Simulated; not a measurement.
BiAu under changes of volume

One of the cells (27.908 Å³/atom); the others are scaled copies at fixed shape and fractional positions:

```
Bi Au
1.0
     2.22316   -2.20095    0.00000
     2.22316    2.20095    0.00000
    -0.16568    0.00000    5.70356
Bi Au
1 1
Cartesian
  -0.0828 0.0000 2.8518
  0.0000 0.0000 0.0000
```

The cell comes from a database or a generator and needn't be the stable form of this composition.

* Program: an electronic-structure code
* Functional: PBE
* Potentials or basis: built-in PAW
* Cutoff: 420 eV (not typed: the program's choice for these potentials)
* k mesh: 9 × 9 × 5
* Occupations: fermi-dirac, width 0.05 eV
* Spin: no spin polarisation

```tsv
volume (Å³/atom)	energy over the lowest point (meV/atom)	pressure (GPa)
26.233	21.74	4.3
26.792	9.53	2.8
27.350	2.49	1.4
27.908	0.00	0.1
28.466	1.54	-1.0
29.024	?	?
29.582	14.84	-2.8
```

Question: What does the run at 29.024 Å³/atom give?

Answer: Energy over the lowest point 6.62 meV/atom; pressure -1.9 GPa.

Worked out: A Birch-Murnaghan fit of order 3 (a polynomial in V^(-2/3)) to the other rows has its minimum at 27.96 Å³/atom with B0 = V·E''(V) = 57 GPa and B' = 5.2 at fixed shape and positions, which overstates the stiffness. It gives 6.62 meV/atom at 29.024 Å³/atom, against the run's 6.62, and -dE/dV = -1.9 GPa, against -1.9.

Energies are extrapolated to zero smearing.

Timing: 7 timed runs behind this (PBE single point; inputs of 2 atoms) took 3.1 to 3.3 s of wall time each (median 3.2 s), on 2 threads of Arm Neoverse V1. Launch command: `dft run input.yaml --threads 2 --pin off --max-ram 5120MiB --backend cpu --events-out ev --progress --plain --runs-dir out`. The hosts were shared, so the times are rough. The program was a development build.
